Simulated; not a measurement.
**BiOCl in 6 trial structures**

BiOCl was placed in 6 structures, taken from a database of computed structures, borrowed from other compounds or built from prototypes, and relaxed with PBEsol and then r2SCAN+rVV10, symmetry kept. Energies are static, from a final single point; gaps are the least over its mesh and special points. Computed values for non-magnetic cells; some structures come from databases, others from prototypes and may be hypothetical.

```
                         start   ends in  volume (Å³/atom)  energy, r2SCAN+rVV10 (meV/atom)  gap, r2SCAN+rVV10 (eV)    shaken (PBEsol)
         NaBeAs type (No. 194)  P6_3/mmc             17.27                             1581                   metal     falls 1275 meV
            YOF type (No. 166)      R-3m             21.21                              168                    2.89  returns (6 atoms)
                    PbFCl type    P4/nmm             18.56                                0                    3.00  returns (6 atoms)
           AlClO type (No. 59)      Pmmn             23.19                              251                    2.69      falls 191 meV
database cell P4/nmm (6 atoms)    P4/nmm             18.57                                0                    3.00  returns (6 atoms)
          NaSnP type (No. 186)    P6_3mc             20.72                              336                    2.26  returns (6 atoms)
```
Energies count from the lowest cell; the last column tells what a randomly displaced small cell does when relaxed without symmetry, which tests only the distortions that fit it.

Of the symmetric cells the lowest is the one started from database cell P4/nmm (6 atoms), which ends in P4/nmm (No. 129), 168 meV an atom below the next (YOF type (No. 166)). With PBEsol some shaken cells land within 15 meV an atom of the lowest symmetric one. Other structures, not tried here, could lie lower.

The start from PbFCl type relaxes into the same structure as database cell P4/nmm (6 atoms). The cells shaken are PBEsol's, whose volumes can differ from those tabled by ten per cent. The falls are PBEsol's, in meV an atom on the shaken cell's own mesh; a cell that falls isn't a minimum, and its place in the table may change once it distorts.

The cells in order of energy (the first three):
- database cell P4/nmm (6 atoms): P4/nmm, 18.57 Å³ an atom. Bi has 4 O at 2.31 Å and 4 Cl at 3.05 Å; Cl has 4 Bi at 3.05 Å and 4 O at 3.24 Å; O has 4 Bi at 2.31 Å and 4 Cl at 3.24 Å.
- YOF type (No. 166): R-3m, 21.21 Å³ an atom. Bi is surrounded by 4 O at 2.29–2.39 Å and 3 Cl at 2.89 Å; Cl is surrounded by 3 Bi at 2.89 Å; O is surrounded by 4 Bi at 2.29–2.39 Å.
- AlClO type (No. 59): Pmmn, 23.19 Å³ an atom. Around Bi lie 4 O at 2.31–2.41 Å and 2 Cl at 2.78 Å; around Cl lie 2 Bi at 2.78 Å; around O lie 4 Bi at 2.31–2.41 Å.

The lowest symmetric cell:
```
CELL_PARAMETERS angstrom
3.88691 0.00000 0.00000
0.00000 3.88691 0.00000
0.00000 0.00000 7.37506
ATOMIC_POSITIONS crystal
Bi 0.00000 0.50000 0.83003
Bi 0.50000 0.00000 0.16997
Cl 0.50000 0.00000 0.64922
Cl 0.00000 0.50000 0.35078
O 0.00000 0.00000 0.00000
O 0.50000 0.50000 0.00000
```

Spin-orbit coupling is left out; in compounds of Pb, Bi, Tl or Hg it can lower a gap by up to about 1 eV, split its edges or invert the bands.

Wall times with 6 atoms in the input: r2SCAN+rVV10 single point (6 runs), 18 to 38 s each; PBEsol relaxation (12 runs), 16 s to 13 min each; r2SCAN+rVV10 relaxation (6 runs), 38 s to 2.1 min each. They ran on 2 threads of various Arm Neoverse and Intel Xeon processors. Launch command: `dft run input.yaml --threads 2 --pin off --max-ram 2211MiB --backend cpu --events-out ev --progress --plain --runs-dir out`. The times give a sense of scale, and aren't a controlled comparison. The hosts were shared, so the times are rough. The program was a development build.
